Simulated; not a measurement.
**PdSe₂O₅: Quadrupolar parameters**

The cell is a computed structure from the Materials Project (it need not be an observed phase).

```xyz
16
Lattice="6.1374 -2.8437 0.0000 6.1374 2.8437 0.0000 -2.0765 0.0000 6.8384" Properties=species:S:1:pos:R:3 pbc="T T T"
Pd    0.0000    0.0000    0.0000
Pd   -1.0382    0.0000    3.4192
Se    4.0639    0.5416    1.2524
Se    7.1727    0.5416    2.1667
Se    3.0256   -0.5416    4.6716
Se    6.1345   -0.5416    5.5859
O     2.7494   -1.5534    5.9939
O     6.4107   -1.5534    4.2637
O     7.4489    1.5534    0.8445
O     3.7877    1.5534    2.5747
O     4.5801    0.2490    5.1288
O     5.6183   -0.2490    1.7096
O     2.5005    1.5461    6.8198
O     6.6596    1.5461    3.4378
O     7.6979   -1.5461    0.0186
O     3.5387   -1.5461    3.4006
```

Sites (sets of like atoms) are named by element and the number of their first atom in this list.

The numbers come from a DFT calculation (r2SCAN, plane waves and PAW, scalar-relativistic, 500 eV cutoff, Γ-centred 4×4×3 k-points, Fermi–Dirac smearing 0.02 eV).

V_zz is the principal component of the electric field gradient with the largest magnitude, η = (V_xx − V_yy)/V_zz and C_Q = eQV_zz/h. ν_Q = 3|C_Q|/[2I(2I − 1)].

Pd-105: I = 5/2, Q = 660.0 mb; 17O: I = 5/2, Q = -25.58 mb. Nuclear quadrupole moments: year-2017 set (Pyykkö).

(1) Give the quadrupolar parameters of the distinct sites.

Answers

(1) 

| site | atoms (order as listed) | first shell | C_Q (MHz) | η | ν_Q (MHz) |
| --- | --- | --- | --- | --- | --- |
| Pd | 1, 2 | 4 O at 2.02–2.03 Å; also 2 O at 3.15 Å | -377 | 0.06 | 56.6 |
| O7 | 7, 8, 9, 10 | 1 Se at 1.69 Å, 1 Pd at 2.02 Å, angle 127° | -8.67 | 0.56 | 1.30 |
| O11 | 11, 12 | 2 Se at 1.80 Å, angle 128°; also 2 Pd at 3.15 Å | -10.6 | 0.67 | 1.59 |
| O13 | 13, 14, 15, 16 | 1 Se at 1.70 Å, 1 Pd at 2.03 Å, angle 127° | -8.65 | 0.59 | 1.30 |

At O7 and O13 V_zz points along the shorter of its two bonds, to Se (within 11°) in each case. At O11 V_zz runs parallel to the line that joins its two neighbours (within 1°).

Se has no stable isotope with a ground-state quadrupole moment in the table, so these sites are left out.

The largest force is 0.3 eV/Å, so the atoms aren't at the calculated equilibrium and relaxing them would move these values. Without spin–orbit coupling (the program notes it for Pd) the gradients can shift by some per cent, and by up to a factor of two, as the program warns. With these PAW files V_zz is typically within 2 to 3 % of all-electron values, but misses above 10 % occur on Pd.

The run behind this (16 atoms in its input) took 82 s of wall time on one thread of Arm Neoverse V1. The command was `dft run input.yaml --threads 1 --pin off --max-ram 2560MiB --backend cpu --events-out ev --progress --plain --runs-dir out`. The host was shared, and the program was a development build.
